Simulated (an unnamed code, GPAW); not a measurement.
This is a calculation of NiPt for GPAW 26.7.0 (ASE script). The cell comes from a database or a generator and needn't be the stable form of this composition.

The input run.py:

```python
from ase import Atoms
from ase.dft.bandgap import bandgap
from ase.io import write
from ase.units import GPa
from gpaw import GPAW, PW, setup_paths

setup_paths.insert(0, '.')

atoms = Atoms(['Pt', 'Ni'],
              cell=[[2.7099397941, 0.0, 0.0],
                    [0.0, 2.7099397941, 0.0],
                    [0.0, 0.0, 3.57832]],
              scaled_positions=[[0.0, 0.0, 0.0],
                                [0.5, 0.5, 0.5]],
              pbc=True)
atoms.set_initial_magnetic_moments([0.0, 1.0])

calc = GPAW(mode=PW(600),
            xc='PBEsol',
            kpts={'size': (10, 10, 8), 'gamma': True},
            occupations={'name': 'fermi-dirac', 'width': 0.05},
            nbands=29,
            convergence={'density': 1e-05, 'energy': 1e-05},
            maxiter=150,
            txt='gpaw.txt')
atoms.calc = calc
energy = atoms.get_potential_energy()
forces = atoms.get_forces()
stress = atoms.get_stress()
calc.write('gs.gpw')
write('result.traj', atoms)
print(f'Energy: {energy:.6f} eV')
print('Forces (eV/A):')
print(forces.round(4))
print('Stress (GPa):', (stress / GPa).round(3))
print('Moments:', calc.get_magnetic_moments().round(3))
print('Fermi level:', round(calc.get_fermi_level(), 4), 'eV')
print(f'Gap: {bandgap(calc)[0]:.4f} eV, direct: {bandgap(calc, direct=True)[0]:.4f} eV')
```

Potentials or basis: PAW data sets generated in the run's folder for this functional, pw.

Command:

```bash
$ gpaw-setup -f PBEsol Ni Pt
$ OMP_NUM_THREADS=1 python run.py
```

Set up the same calculation for the unnamed code. Potentials or basis there: all-electron LAPW, scalar-relativistic.

As run (cutoffs and basis follow the program's own potentials, and thresholds, step limits or extra output files can differ):

File input.yaml:

```yaml
crystal:
  lattice:
    - [2.7099397941, 0.0, 0.0]
    - [0.0, 2.7099397941, 0.0]
    - [0.0, 0.0, 3.57832]
  atoms:
    - { symbol: Pt, position: [0.0, 0.0, 0.0] }
    - { symbol: Ni, position: [0.5, 0.5, 0.5], spin: 1.0 }
kpoints:
  mp_grid: { grid: [10, 10, 8] }
scf:
  occupations: { method: fermi_dirac, width: 0.05 }
hamiltonian:
  xc: pbesol
  pseudopotentials: { kind: all_electron, lapw: { basis_error: 0.001 } }
magnetization:
  spin_polarized: true
output:
  forces: true
  stress: true
  eigenvalues: true
  populations: true
```

Potentials or basis: all-electron LAPW, scalar-relativistic.

Command:

```bash
$ dft run input.yaml --threads 2 --pin off --max-ram 6144MiB --backend cpu --events-out ev --progress --plain --runs-dir out
```

Both were run:

|  | GPAW | unnamed code |
| --- | --- | --- |
| Pressure | -4.2 GPa | -5.4 GPa |
| Net moment | 1.10 μB per cell | 1.10 μB per cell |

Where the unnamed code's input types no cutoff or centring, it takes its own default and a Γ-centred mesh.

The magnetic state is the one that the start led to; the real crystal's order can differ.

Pressure is positive in compression.

Wall-clock times with 2 atoms in the input: PBEsol single point in the unnamed code, 59 s on 2 threads of Arm Neoverse V2. The hosts were shared with other jobs. The unnamed code was a development build.
